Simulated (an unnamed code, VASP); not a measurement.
**Two plane-wave programs on CsI**

```
Cs I
1.0
     4.56670    0.00000   -0.09133
     0.00000    4.56670    0.00000
    -0.09133    0.00000    4.56670
Cs I
1 1
Direct
  0.00000 0.00000 0.00000
  0.50000 0.50000 0.50000
```

Change from the starting cell: strain -0.0400 x Voigt [0, 0, 0, 0, 1, 0], atoms carried along.

Alike in both runs: task single point; functional PBEsol; k mesh 6 × 6 × 6; occupations gaussian, width 0.05 eV; no spin polarisation.

|  | VASP | unnamed code |
| --- | --- | --- |
| version | VASP 6.6.1 | unnamed code |
| potentials or method | VASP PAW PBE potentials, release 64 (Cs_sv, I) | scalar-relativistic, plane waves, PAW |
| plane-wave cutoff (eV) | 520 | 420 |
| valence electrons in the cell | 16 | 26 |

The unnamed code gave:

```
gap on the k mesh at the Fermi level (eV)       : 3.72
least direct gap on the mesh (eV)               : 3.80
pressure (GPa)                                  : -0.4
largest component of the traceless stress (GPa) : 0.22
```

Task: Estimate VASP's values.

Result: gap on the k mesh at the Fermi level (eV): 3.70; least direct gap on the mesh (eV): 3.79; pressure (GPa): -0.4; largest component of the traceless stress (GPa): 0.22.

The functional is the same, so the differences come from potentials, cutoffs and numerics. The two sets of potentials don't hold the same shells in valence.

Caveats: the PAW data sets were made with another functional, which shifts forces and pressure a little (VASP); spin-orbit coupling is left out, which moves the levels of the heavy elements. A k mesh can miss the band edges.
